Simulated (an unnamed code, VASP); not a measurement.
# Cr in VASP and in the unnamed code

```xyz
1
Lattice="0.0000 1.7664 1.8400 1.7664 0.0000 1.8400 1.7664 1.7664 0.0000" Properties=species:S:1:pos:R:3 pbc="T T T"
Cr    0.0000    0.0000    0.0000
```

Change from the starting cell: strain -0.040 along x and y, +0.000 along z, atoms carried along.

Alike in both runs: task single point; functional PBE; k mesh 22 × 22 × 22; occupations gaussian, width 0.15 eV; no spin polarisation.

```csv
,VASP,unnamed code
version,VASP 6.6.1,unnamed code
potentials or method,"VASP PAW PBE potentials, release 64 (Cr_pv)","scalar-relativistic, plane waves, PAW"
plane-wave cutoff (eV),520,420
valence electrons in the cell,12,14
```

VASP gave:

| Quantity | Value |
| --- | --- |
| gap on the k mesh at the Fermi level (eV) | none |
| pressure (GPa) | 7.8 |
| largest component of the traceless stress (GPa) | 7.71 |

Task: What did the unnamed code give for the same quantities?

Result: gap on the k mesh at the Fermi level (eV): none; pressure (GPa): 8.7; largest component of the traceless stress (GPa): 7.76.

A gap of «none» marks a metal or a gap that the smearing closes. With one functional, cell and mesh, what is left measures potentials, basis and numerics. The two sets of potentials don't hold the same shells in valence.

Caveats: the run has no spin polarisation. Spin polarisation is off, so any magnetic state and its effect on volume and gap are missing.
